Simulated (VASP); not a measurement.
Runs of VASP 6.6.1 on Cu2O (Cuprite). It takes space group Pn-3m (No. 224, cubic). The conventional cell has a = 4.260 Å, b = 4.260 Å, c = 4.260 Å, α = 90.00°, β = 90.00°, γ = 90.00°. Cu (site symmetry -3m) has 2 O at 1.84 Å as nearest neighbours. O (site symmetry -43m) is surrounded by 4 Cu at 1.84 Å. 

```csv
task,level,potentials or basis,cell,cutoff (eV),smearing,gap on the mesh (eV),pressure (GPa),relaxed volume (Å³/atom)
relaxation of cell and atoms,PBEsol+D3(BJ),"VASP PAW PBE potentials, release 64 (Cu, O)",relaxed,600,fermi-dirac 0.05 eV,0.62,0.0,12.29
band structure,r2SCAN,"VASP PAW PBE potentials, release 64 (Cu, O)",as given,520,fermi-dirac 0.05 eV,(d),-0.1,-
relaxation of cell and atoms,RPBE,"VASP PAW PBE potentials, release 64 (Cu, O)",relaxed,600,fermi-dirac 0.05 eV,0.40,0.0,(a)
single point,PBE,"VASP PAW PBE potentials, release 64 (Cu, O)",as given,520,gaussian 0.015 eV,0.54,4.0,-
relaxation of cell and atoms,PBEsol+D4,"VASP PAW PBE potentials, release 64 (Cu, O)",relaxed,600,fermi-dirac 0.05 eV,(c),0.0,12.41
band structure,PBE,"VASP PAW PBE potentials, release 64 (Cu_sv_GW, O_GW)",as given,600,fermi-dirac 0.05 eV,0.54,0.7,-
relaxation of cell and atoms,PBE,"VASP PAW PBE potentials, release 64 (Cu_pv, O)",relaxed,600,fermi-dirac 0.05 eV,(b),0.0,13.16
single point,PBE,"VASP PAW PBE potentials, release 64 (Cu, O)",as given,520,gaussian 0.014 eV,0.54,4.0,-
```

Alike in all rows: no spin polarisation; k mesh 6 × 6 × 6.

**Question.** Estimate the missing entries.

**Answer.** (a) 13.85; (b) 0.49; (c) 0.59; (d) 0.77.

Caveats: the PAW data sets were made with another functional, which shifts forces and pressure a little (some runs).

A k mesh can miss the band edges.

The runs don't all hold the same shells in valence.

Wall-clock times with 6 atoms in the input: PBE single point (2 runs), 19 to 35 s each; PBE cell relaxation, 86 s; PBEsol+D3(BJ) cell relaxation, 93 s; RPBE cell relaxation, 2 min; PBEsol+D4 cell relaxation, 2.7 min; r2SCAN band structure, 5.4 min; PBE band structure, 5.5 min. They ran on one MPI rank of various Intel Xeon processors. Launch command: `mpirun -np 1 vasp_std > vasp.out`. The times give a sense of scale, and aren't a controlled comparison. The hosts were shared with other jobs, which can slow a run.
